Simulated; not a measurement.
# Ionic part of the dielectric constant of TlCl at 3 GPa, mode by mode

Theory: DFT PBE+D3(BJ), scalar-relativistic, plane waves, PAW. Cutoff 420 eV, 8×8×8 k-points (Γ-centred), fixed occupations. No spin polarisation. Phonons by linear response, acoustic sum rule imposed.

It takes space group Fm-3m (No. 225, cubic). Conventional cell: a = 6.200 Å, b = 6.200 Å, c = 6.200 Å, α = 90.00°, β = 90.00°, γ = 90.00°. Tl (site symmetry m-3m) is surrounded by 6 Cl at 3.10 Å. Cl (site symmetry m-3m) has 6 Tl at 3.10 Å as nearest neighbours.

Spin–orbit coupling is left out, which matters for heavy elements.

The primitive cell has V = 59.59 Å³ and ε∞,xx = 4.875. Each polar mode adds Δε = (4.92064×10⁷/V)·S/ν² along x, with S its oscillator strength in e²/amu, ν in cm⁻¹ and V in Å³.

Question: From these modes, find each Δε and ε0,xx.
```
ν (cm⁻¹) S_xx (e²/amu)
   106.4         0.1217
```

Answer:
| ν (cm⁻¹) | Δε |
| --- | --- |
| 106.4 | 8.87 |

The sum is 8.875, so ε0,xx = 13.75; the run's tensor has 13.75.

Question: Where do the longitudinal modes lie for a wave vector along x?

Answer: At 179 cm⁻¹. The Lyddane–Sachs–Teller product Π(ν_LO/ν_TO)² = 2.82 matches ε0/ε∞ = 2.82.

This rock-salt form isn't the usual stable structure of the compound at low pressure.

The PBE+D3(BJ) phonon run behind this took 30 s of wall time on one thread (processor not recorded). The program was a development build.
